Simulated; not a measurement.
# ZnS2: symmetry broken, then relaxed

Aim: for ZnS2, break the symmetry and see whether a relaxation comes back.

Program: an electronic-structure code. Level of theory: DFT r2SCAN, scalar-relativistic, plane waves, PAW. These are calculated values, not measurements.

## 1. The system as given

It takes space group Pa-3 (No. 205, cubic). Conventional cell: a = 5.949 Å, b = 5.949 Å, c = 5.949 Å, α = 90.00°, β = 90.00°, γ = 90.00°. Around Zn (site symmetry -3) lie 6 S at 2.52 Å. S (site symmetry 3) has 1 S at 2.07 Å and 3 Zn at 2.52 Å as nearest neighbours.

Structure file:

```cif
data_structure
_symmetry_space_group_name_H-M 'P 1'
_symmetry_Int_Tables_number 1
_cell_length_a 5.9490
_cell_length_b 5.9490
_cell_length_c 5.9490
_cell_angle_alpha 90.000
_cell_angle_beta 90.000
_cell_angle_gamma 90.000
_cell_volume 210.54
loop_
_atom_site_label
_atom_site_type_symbol
_atom_site_fract_x
_atom_site_fract_y
_atom_site_fract_z
_atom_site_occupancy
Zn1 Zn 0.50000 0.50000 0.00000 1
Zn2 Zn 0.50000 0.00000 0.50000 1
Zn3 Zn 0.00000 0.50000 0.50000 1
Zn4 Zn 0.00000 0.00000 0.00000 1
S1 S 0.10055 0.89945 0.39945 1
S2 S 0.89945 0.39945 0.10055 1
S3 S 0.39945 0.10055 0.89945 1
S4 S 0.60055 0.60055 0.60055 1
S5 S 0.89945 0.10055 0.60055 1
S6 S 0.10055 0.60055 0.89945 1
S7 S 0.60055 0.89945 0.10055 1
S8 S 0.39945 0.39945 0.39945 1
```

It goes back to an entry of the Materials Project, which need not be the stable form.

This cell was relaxed beforehand with the same method: volume 17.55 Å³/atom, gap on the mesh 1.93 eV.

## 2. Zero of energy

Reference values: F = -20555.3339 eV; pressure 0.00 GPa; largest force 0.000 eV/Å; gap on the mesh 1.82 eV. It was computed beforehand with the settings of the runs below.

## 3. Breaking the symmetry

All atoms moved at random, sigma 0.4 Å a component. Displacements in the unstrained cell, with the mean shift removed:

```csv
atom,ux (Å),uy (Å),uz (Å)
Zn1,-0.558,0.442,0.109
Zn2,0.111,0.198,-0.308
Zn3,-0.180,0.040,-0.052
Zn4,0.110,-0.410,-0.288
S5,0.135,-0.279,0.177
S6,-0.339,0.388,0.544
S7,0.029,-0.308,0.263
S8,-0.199,0.373,-0.547
S9,-0.329,0.105,0.036
S10,0.737,-0.547,-0.531
S11,0.156,-0.021,0.360
S12,0.326,0.019,0.236
```

## 4. The disturbed cell, one point

The input, input.yaml:

```yaml
crystal:
  lattice:
    - [5.9490324409, 0.0, 0.0]
    - [0.0, 5.9490324409, 0.0]
    - [0.0, 0.0, 5.9490324409]
  atoms:
    - { symbol: Zn, position: [0.4062667128, 0.5742893083, 0.0182900188] }
    - { symbol: Zn, position: [0.5186127701, 0.0332324078, 0.4483090855] }
    - { symbol: Zn, position: [-0.0303183362, 0.5067609184, 0.4913152535] }
    - { symbol: Zn, position: [0.0185476221, -0.068977031, -0.0483965869] }
    - { symbol: S, position: [0.1233004346, 0.8526333132, 0.4291556211] }
    - { symbol: S, position: [0.8423875776, 0.4646170334, 0.1919661783] }
    - { symbol: S, position: [0.4043868222, 0.0487579759, 0.943730966] }
    - { symbol: S, position: [0.5671154316, 0.6632527123, 0.50867513] }
    - { symbol: S, position: [0.8441847414, 0.1182748027, 0.6065439544] }
    - { symbol: S, position: [0.2244705629, 0.5086330736, 0.8102537802] }
    - { symbol: S, position: [0.6268449948, 0.8958972367, 0.1611027745] }
    - { symbol: S, position: [0.4542006661, 0.4026282487, 0.4390538246] }
basis:
  ecutwfc: 500
kpoints:
  mp_grid: { grid: [4, 4, 4] }
hamiltonian:
  xc: r2scan
scf:
  occupations: { method: gaussian, width: 0.05 }
output:
  forces: true
  stress: true
  eigenvalues: true
```

Command:

```sh
$ dft run input.yaml --threads 2 --pin off --max-ram 5120MiB --backend cpu --events-out ev --progress --plain --runs-dir out
```

The log of the run (excerpt; [...] marks lines left out):

```text
Warning: RAYON_NUM_THREADS=2 ignored (pool sized by the plan → 2); use --threads N
[...]
Pseudopotentials: kind: paw
Pseudopotential: Zn, paw, valence charge 12, recommended cutoff 500 eV (meta_gga), Zn.paw
Pseudopotential: S, paw, valence charge 6, recommended cutoff 500 eV (meta_gga), S.paw
Functional definition: r2SCAN
[...]
Crystal: 12 atoms, lattice volume = 210.542 Å³
Basis set: ecut = 500 eV, 5377 PW (Γ), exchange–correlation on 180×180×180 points (64 copies of the dense FFT grid, shifted against one another)
Bands: 60, of which v1, the nominal top of the filled ones, is band 48 counted from 1 (47 counted from 0)
Symmetry: 1 space group operations
Space group: P1 (ITA 1), of the structure as read, at distance tolerance 5.9e-5 Å
k-points: 36 of 64 (time reversal used)
[...]
SCF iter   1: F=—  HF=-20540.481998 eV  |F-HF|=—  |Δ(HF+E_count)|=         —  Δρ=1.62e-2  dr2=3.53e-1  dr2_τ=1.61e-1  ethr=1.77e-3  ⟨swp⟩=6.9  Hψ=9818  notcnv=0  defer=66
[...]
SCF iter  13: F=-20540.542308 eV  HF=-20540.542308 eV  |F-HF|=4.32e-8  |Δ(HF+E_count)|=   2.19e-8  Δρ=3.26e-6  dr2=5.12e-8  dr2_τ=1.97e-10  ethr=1.04e-10  ⟨swp⟩=10.8  Hψ=9926  notcnv=0
[...]
SCF converged after 13 iterations
Free energy (F): -20540.542308 eV
[...]
E sigma→0 (E₀):  -20540.536327 eV
Entropy (-TS):   -0.011962 eV (-0.997 meV/atom)
Fermi energy:    7.810166 eV
[...]
--- Forces (eV/Å), atoms counted from 1 ---
  atom   1  Zn    11.17252867     3.51468341    12.61275020
  atom   2  Zn    -2.22367855     1.71277521     3.54684076
  atom   3  Zn     1.95785152     0.03738039     4.42025662
  atom   4  Zn     0.00481028     0.14478400     0.18222308
  atom   5  S     -0.44659529     3.07012647    -0.40780763
  atom   6  S     -1.07374232    -2.03956621    -6.15751020
  atom   7  S     -0.31465373     1.41080251    -1.11717602
  atom   8  S      5.06718258     5.48869734     5.55868219
[...]
--- Stress (GPa, compression-positive) ---
       16.160424       4.890454      13.021159
        4.890453      25.062352       6.324783
       13.021159       6.324784      30.840717
  P = ⅓ Tr σ = 24.0212 GPa (240.212 kbar)
--- Band table (eV; the first three rows and the last of 36) ---
[...]
```

It took 35 s on 2 threads of Intel Xeon 6975P-C (Granite Rapids), shared host; peak memory 1 GiB.

## 5. Relaxing from there

Edit input.yaml of step 4 so:

```diff
@@ -30 +30,6 @@
   eigenvalues: true
+relax:
+  adjacent_minimum: "off"
+  f_tol: 0.01
+  max_steps: 80
+  cell: { stress_tol: 0.1 }
```

Command:

```sh
$ dft run input.yaml --threads 2 --pin off --max-ram 5120MiB --backend cpu --events-out ev --progress --plain --runs-dir out
```

The log of the run:

```text
Warning: RAYON_NUM_THREADS=2 ignored (pool sized by the plan → 2); use --threads N
Engine: dft, x86_64-unknown-linux-gnu
Pseudopotentials: kind: paw
Pseudopotential: Zn, paw, valence charge 12, recommended cutoff 500 eV (meta_gga), Zn.paw
Pseudopotential: S, paw, valence charge 6, recommended cutoff 500 eV (meta_gga), S.paw
Functional definition: r2SCAN
  parameter k0 = 0.174
  parameter k1 = 0.065
  parameter a1 = 4.9479
  exchange = r2scan_x(k0 = k0, k1 = k1, a1 = a1)
  correlation = r2scan_c
Crystal: 12 atoms, lattice volume = 210.542 Å³
Basis set: ecut = 500 eV, 5377 PW (Γ), exchange–correlation on 180×180×180 points (64 copies of the dense FFT grid, shifted against one another)
Bands: 60, of which v1, the nominal top of the filled ones, is band 48 counted from 1 (47 counted from 0)
Symmetry: 1 space group operations
Space group: P1 (ITA 1), of the structure as read, at distance tolerance 5.9e-5 Å
k-points: 36 of 64 (time reversal used)
Non-local potential: Zn, projectors of the file, l = 0: 2, l = 1: 2, l = 2: 3, l = 3: 1
Non-local potential: S, projectors of the file, l = 0: 2, l = 1: 2, l = 2: 2
PAW form: soft (Blöchl's): semilocal exchange-correlation on the pseudo side does not see the compensation charge
PAW frozen core: Zn, regenerated for the run's functional (the file was generated under x = pbe(κ = 0.804, μ = 0.2195149727645171), c = pbe(β = 0.06672455060314922))
PAW frozen core: S, regenerated for the run's functional (the file was generated under x = pbe(κ = 0.804, μ = 0.2195149727645171), c = pbe(β = 0.06672455060314922))
PAW one-centre angular grid: Zn, 590 points (default); XC on 261 of its mesh's 2673 points in the sphere
PAW one-centre angular grid: S, 302 points (default); XC on 160 Gauss nodes
Initial density: superposition of atomic densities (neutral atoms: chi_scale 0, normalization atom), corrected by the library's trained network
Initial wavefunctions: pseudopotential atomic-orbital guess
Functional: x = r2scan, c = r2scan; τ floored in thin density (d = 2e-4 eV/Å³)
SCF iter   1: F=—  HF=-20540.481999 eV  |F-HF|=—  |Δ(HF+E_count)|=         —  Δρ=1.62e-2  dr2=3.53e-1  dr2_τ=1.61e-1  ethr=1.77e-3  ⟨swp⟩=6.9  Hψ=9818  notcnv=0  defer=66
preconditioner: auto → LDOS  [metal: Δε(μ)=0.012 eV  Ē_g=10.933 eV  σ=0.050 eV  W_gap=0.13  n_scr=56 (ndim 8)  ℏωp=25.1 eV  f_vac=0.011  D(μ)=8.03/eV (n_scr^D=80)  β→1.0]
SCF iter   2: F=—  HF=-20540.676353 eV  |F-HF|=—  |Δ(HF+E_count)|=   1.94e-1  Δρ=1.35e-2  dr2=2.26e-1  dr2_τ=3.06e-3  ethr=3.68e-4  ⟨swp⟩=3.0  Hψ=4534  notcnv=0  defer=198
SCF iter   3: F=—  HF=-20540.550133 eV  |F-HF|=—  |Δ(HF+E_count)|=   1.26e-1  Δρ=4.01e-3  dr2=3.15e-2  dr2_τ=1.88e-4  ethr=2.35e-4  ⟨swp⟩=2.2  Hψ=4294  notcnv=0  defer=196
SCF iter   4: F=—  HF=-20540.543533 eV  |F-HF|=—  |Δ(HF+E_count)|=   6.60e-3  Δρ=1.29e-3  dr2=6.86e-3  dr2_τ=4.95e-5  ethr=3.29e-5  ⟨swp⟩=2.0  Hψ=3618  notcnv=0  defer=196
SCF iter   5: F=—  HF=-20540.542756 eV  |F-HF|=—  |Δ(HF+E_count)|=   7.77e-4  Δρ=7.08e-4  dr2=2.04e-3  dr2_τ=1.15e-5  ethr=7.14e-6  ⟨swp⟩=2.9  Hψ=3904  notcnv=0  defer=196
SCF iter   6: F=—  HF=-20540.542464 eV  |F-HF|=—  |Δ(HF+E_count)|=   2.93e-4  Δρ=3.68e-4  dr2=6.17e-4  dr2_τ=3.45e-6  ethr=2.13e-6  ⟨swp⟩=2.0  Hψ=2882  notcnv=0  defer=196
SCF iter   7: F=—  HF=-20540.542377 eV  |F-HF|=—  |Δ(HF+E_count)|=   8.69e-5  Δρ=1.80e-4  dr2=1.56e-4  dr2_τ=8.51e-7  ethr=6.43e-7  ⟨swp⟩=2.9  Hψ=3769  notcnv=0  defer=196
SCF iter   8: F=—  HF=-20540.542363 eV  |F-HF|=—  |Δ(HF+E_count)|=   1.41e-5  Δρ=9.33e-5  dr2=4.45e-5  dr2_τ=1.96e-7  ethr=1.62e-7  ⟨swp⟩=2.0  Hψ=3405  notcnv=0  defer=196
SCF iter   9: F=—  HF=-20540.542310 eV  |F-HF|=—  |Δ(HF+E_count)|=   5.29e-5  Δρ=5.13e-5  dr2=8.70e-6  dr2_τ=5.50e-8  ethr=4.63e-8  ⟨swp⟩=2.1  Hψ=3376  notcnv=0  defer=196
SCF iter  10: F=—  HF=-20540.542308 eV  |F-HF|=—  |Δ(HF+E_count)|=   1.64e-6  Δρ=2.35e-5  dr2=2.35e-6  dr2_τ=1.24e-8  ethr=9.07e-9  ⟨swp⟩=2.2  Hψ=3335  notcnv=0  defer=196
SCF iter  11: F=—  HF=-20540.542308 eV  |F-HF|=—  |Δ(HF+E_count)|=   1.55e-7  Δρ=1.16e-5  dr2=5.14e-7  dr2_τ=3.65e-9  ethr=2.45e-9  ⟨swp⟩=2.8  Hψ=3550  notcnv=0  defer=196
SCF iter  12: F=—  HF=-20540.542308 eV  |F-HF|=—  |Δ(HF+E_count)|=   4.22e-8  Δρ=6.11e-6  dr2=1.50e-7  dr2_τ=1.17e-9  ethr=5.36e-10  ⟨swp⟩=2.2  Hψ=3489  notcnv=0  defer=196
SCF iter  13: F=-20540.542308 eV  HF=-20540.542308 eV  |F-HF|=4.32e-8  |Δ(HF+E_count)|=   2.19e-8  Δρ=3.27e-6  dr2=5.13e-8  dr2_τ=1.97e-10  ethr=1.04e-10  ⟨swp⟩=10.8  Hψ=9926  notcnv=0
SCF 1 converged in 13 iterations: F = -20540.542308 eV  dr2 = 5.13e-8
relax step   1: F+E_penalty+E_count = -20540.54230815 eV  Δ(F+E_penalty+E_count) = +0.000e0 eV  max|allowed force component| = 1.261e1 eV/Å  Δτ_max = 0.0000 Å  P = +24.021 GPa  Ω = 210.542 Å³  (13 SCF iters, dr2 threshold 1.00e-7 eV, accepted)
[... from here on, the SCF cycles and remarks between the steps are left out ...]
relax step   2: F+E_penalty+E_count = -20548.41316733 eV  Δ(F+E_penalty+E_count) = -7.871e0 eV  max|allowed force component| = 4.605e0 eV/Å  Δτ_max = 0.1928 Å  P = +5.559 GPa  Ω = 221.306 Å³  energy of the carried Pulay correction = -2.437e-3 eV  (10 SCF iters, dr2 threshold 1.20e-6 eV, accepted)
relax step   3: F+E_penalty+E_count = -20551.32107257 eV  Δ(F+E_penalty+E_count) = -2.908e0 eV  max|allowed force component| = 3.167e0 eV/Å  Δτ_max = 0.1950 Å  P = +0.210 GPa  Ω = 222.668 Å³  energy of the carried Pulay correction = -2.737e-3 eV  (9 SCF iters, dr2 threshold 1.20e-6 eV, accepted)
relax step   4: F+E_penalty+E_count = -20552.98219584 eV  Δ(F+E_penalty+E_count) = -1.661e0 eV  max|allowed force component| = 2.346e0 eV/Å  Δτ_max = 0.1929 Å  P = -1.715 GPa  Ω = 222.223 Å³  energy of the carried Pulay correction = -2.639e-3 eV  (8 SCF iters, dr2 threshold 1.20e-6 eV, accepted)
relax step   5: F+E_penalty+E_count = -20554.09786330 eV  Δ(F+E_penalty+E_count) = -1.116e0 eV  max|allowed force component| = 1.315e0 eV/Å  Δτ_max = 0.1964 Å  P = -1.540 GPa  Ω = 220.308 Å³  energy of the carried Pulay correction = -2.216e-3 eV  (8 SCF iters, dr2 threshold 1.20e-6 eV, accepted)
relax step   6: F+E_penalty+E_count = -20554.79400267 eV  Δ(F+E_penalty+E_count) = -6.961e-1 eV  max|allowed force component| = 8.113e-1 eV/Å  Δτ_max = 0.2000 Å  P = -1.594 GPa  Ω = 218.072 Å³  energy of the carried Pulay correction = -1.717e-3 eV  (8 SCF iters, dr2 threshold 1.20e-6 eV, accepted)
relax step   7: F+E_penalty+E_count = -20555.21458049 eV  Δ(F+E_penalty+E_count) = -4.206e-1 eV  max|allowed force component| = 4.059e-1 eV/Å  Δτ_max = 0.2000 Å  P = -0.981 GPa  Ω = 214.257 Å³  energy of the carried Pulay correction = -8.549e-4 eV  (9 SCF iters, dr2 threshold 1.20e-6 eV, accepted)
relax step   8: F+E_penalty+E_count = -20555.32824277 eV  Δ(F+E_penalty+E_count) = -1.137e-1 eV  max|allowed force component| = 4.129e-2 eV/Å  Δτ_max = 0.2000 Å  P = -0.080 GPa  Ω = 210.829 Å³  energy of the carried Pulay correction = -6.650e-5 eV  (8 SCF iters, dr2 threshold 1.20e-6 eV, accepted)
relax step   9: F+E_penalty+E_count = -20555.33374406 eV  Δ(F+E_penalty+E_count) = -5.501e-3 eV  max|allowed force component| = 2.615e-3 eV/Å  Δτ_max = 0.0204 Å  P = +0.013 GPa  Ω = 210.518 Å³  energy of the carried Pulay correction = +5.557e-6 eV  (6 SCF iters, dr2 threshold 6.23e-7 eV, accepted)
relax step  10: F+E_penalty+E_count = -20555.33371605 eV  Δ(F+E_penalty+E_count) = +2.801e-5 eV  max|allowed force component| = 2.664e-3 eV/Å  Δτ_max = 0.0000 Å  P = +0.009 GPa  Ω = 210.518 Å³  stress off target by 8.99e-2 GPa  SCF on the basis re-selected at this cell (its energy is not comparable with the rows above)  (5 SCF iters)
basis re-selected at this cell: Δ(F+E_penalty+E_count) = +2.801e-5 eV, ΔP = -0.004 GPa vs the last step (what re-selecting the basis moved, of the pressure what is left beyond the Pulay correction that the steps carried, after the strain that the cell walked since its last selection, with what the two solves' SCF thresholds leave and, on support functions, any second-order correction that the steps lacked; it is no measure of the basis error at this ecutwfc). This SCF's stress stands 8.99e-2 GPa from its target on what of the cell is left free (relax.cell.stress_tol is 1.00e-1 GPa) and its largest allowed force component is 2.66e-3 eV/Å (relax.f_tol is 1.00e-2 eV/Å): within both
SCF converged after 5 iterations
Free energy (F): -20555.333716 eV
Harris-Foulkes:  -20555.333716 eV  (|F-HF|=8.37e-11)
Internal energy: -20555.333716 eV  (E = F + TS)
E sigma→0 (E₀):  -20555.333716 eV
Fermi energy:    8.823160 eV
--- Per-component energies (eV) ---
  E_band       = 104.667237
  E_kinetic    = 1376.797638
  E_local      = -8193.558259  (includes V_loc(G=0)·N_el)
  E_nonlocal   = 2710.310478
  E_hartree    = 3416.220539
  E_xc         = -1226.770421
  E_vxc        = -965.819426  (∫ρ·V_xc dr)
  E_paw        = -12287.384851  (= ΣΔE_a)
  E_vpaw       = -1701.686043  (= ΣTr[D̂ρ^β])
  E_aug_tail   = -0.000150  (compensation charges beyond the density's cutoff)
  E_vtau       = 46.182524  (kinetic-family band-sum trace: ∫τ·v_τ [+ j·A + Jᵃ·Aᵃ] dr)
  E_ewald      = -6349.340082
  E_core_change = -1.608609  (= ΣΔE_core)
  E_smearing   = -0.000000  (= −TS)
  E_closure    = 0.000000  (closes the sum)
  Σ components = -20555.333716   (vs F -20555.333716, Δ=0.00e0)
--- Forces (eV/Å), atoms counted from 1 ---
  atom   1  Zn    -0.00032523    -0.00178842    -0.00179943
  atom   2  Zn    -0.00101531     0.00108882    -0.00190592
  atom   3  Zn    -0.00023145    -0.00030025     0.00003239
  atom   4  Zn    -0.00007315     0.00165668     0.00234089
  atom   5  S     -0.00000471     0.00031424     0.00091761
  atom   6  S      0.00266314    -0.00078209    -0.00049953
  atom   7  S     -0.00006517    -0.00156273     0.00004084
  atom   8  S     -0.00143373    -0.00067384    -0.00027558
  atom   9  S      0.00067970     0.00068810     0.00173190
  atom  10  S      0.00040839     0.00113008    -0.00073571
  atom  11  S     -0.00058651    -0.00063343    -0.00019411
  atom  12  S     -0.00002587     0.00086802     0.00032647
  max |Σ_I F_I| component: 2.02e-5 eV/Å
--- Stress (GPa, compression-positive) ---
        0.089780      -0.002753      -0.002833
       -0.002753      -0.059608       0.005218
       -0.002833       0.005218      -0.003630
  P = ⅓ Tr σ = 0.0088 GPa (0.088 kbar)
--- Band table (eV; the first three rows and the last of 36) ---
  k-point 0: bands = ["-8.9106", "-7.8599", "-7.8570", "-7.8527", "-4.1941", "-4.1906", "-4.1864", "-3.5278", "0.4337", "0.4361", "0.4373", "0.7060", "0.7076", "0.7087", "0.7122", "0.7150", "1.0100", "1.0102", "1.0107", "1.0814", "1.0893", "1.0899", "1.0983", "1.0988", "1.0992", "1.1186", "1.1187", "1.1189", "1.7522", "2.1258", "2.1285", "2.1288", "2.3528", "2.3538", "2.3554", "2.8499", "2.8595", "3.6507", "3.6545", "3.6588", "4.2639", "4.2741", "4.2780", "7.2035", "7.2043", "7.2047", "7.9042", "7.9200", "9.9193", "10.8537", "11.1018", "11.1027", "11.1054", "13.1984", "13.2065", "13.2181", "13.6133", "13.6274", "13.6647", "14.7677"]
[... 3 lines left out ...]
--- Relaxed structure (9 steps of the walk, 9 accepted, 1 SCFs on fresh bases) ---
  F+E_penalty+E_count = -20555.33371605 eV   max|allowed force component| = 2.664e-3 eV/Å   (the final SCF, on the basis selected at the relaxed cell)
  cell:  # Å, volume = 210.5182 Å³
    - [5.9399417646083155, 0.00013482379978560478, 0.00017046827275006188]
    - [0.00013482379978560478, 5.956307558696821, -0.00032522400803416246]
    - [0.00017046827275006188, -0.00032522400803416246, 5.9501833017464465]
  atoms:
    - { symbol: Zn, position: [0.49998743432338616, 0.5002277403060528, 0.00020961932366921066] }
    - { symbol: Zn, position: [0.5000136317564735, -0.00013517357579638408, 0.5001943943426108] }
    - { symbol: Zn, position: [3.930853994688308e-5, 0.5000396382302831, 0.4999243934866528] }
    - { symbol: Zn, position: [-1.179819361586939e-5, -0.0001322308660820581, -0.00026695738399178017] }
    - { symbol: S, position: [0.10066021218964748, 0.8994674261016189, 0.3993787853647646] }
    - { symbol: S, position: [0.899282370791017, 0.39948888972366686, 0.10050742317987495] }
    - { symbol: S, position: [0.39936107825487327, 0.10059778080399255, 0.8995239129003783] }
    - { symbol: S, position: [0.6006589371034246, 0.6004935051243077, 0.600567519740259] }
    - { symbol: S, position: [0.8993621353412085, 0.1004828506718378, 0.6004155120225612] }
    - { symbol: S, position: [0.10061097743748679, 0.6004340949093541, 0.8994827173395774] }
    - { symbol: S, position: [0.600642398344668, 0.8995802551947768, 0.10052812068268005] }
    - { symbol: S, position: [0.3993933141114833, 0.39945522337598904, 0.39953455900096324] }
```

Wall time 5.5 min (2 threads of Intel Xeon 6975P-C (Granite Rapids), shared host); peak memory 1.1 GiB.

The steps of the relaxation:

```
step  energy from step 1 (eV/cell)  largest force component (eV/Å)  pressure (GPa)  volume (Å³)
   1                        0.0000                         12.6128           24.02       210.54
   2                       -7.8709                          4.6052            5.56       221.31
   3                      -10.7788                          3.1670            0.21       222.67
   4                      -12.4399                          2.3462           -1.72       222.22
   5                      -13.5556                          1.3151           -1.54       220.31
   6                      -14.2517                          0.8113           -1.59       218.07
   7                      -14.6723                          0.4059           -0.98       214.26
   8                      -14.7859                          0.0413           -0.08       210.83
   9                      -14.7914                          0.0026            0.01       210.52
  10                      -14.7914                          0.0027            0.01       210.52
```

Step 1 is the start. Step 10 repeats the geometry before it on a plane-wave basis chosen anew for that cell, so its energy need not be comparable with the rows above.

|  | before | after | change |
| --- | --- | --- | --- |
| a (Å) | 5.949 | 5.940 | -0.2 % |
| b (Å) | 5.949 | 5.956 | +0.1 % |
| c (Å) | 5.949 | 5.950 | 0.0 % |
| volume (Å³/atom) | 17.55 | 17.54 | 0.0 % |
| shortest distance (Å) | 1.689 | 2.072 | +22.7 % |
| space group (0.01 Å) | P1 | Pbca | changed |

## 6. Outcome

| quantity | value |
| --- | --- |
| cost of the disturbance | 1232.6 meV/atom |
| end of the relaxation, from the reference | +0.0 meV/atom |
| final space group | Pa-3 (tolerance 0.05 Å; reference Pa-3) |
| volume change | -0.01 % |

What this shows: The relaxation returns to the undisturbed structure, within 1.5 meV/atom: a sign of a true local minimum against this disturbance. Spin polarisation is off in the runs that give these values; a magnetic solution could lie lower. Where forces pass 15 eV/Å atoms stand far too close, the PAW spheres overlap strongly and those numbers are rough.
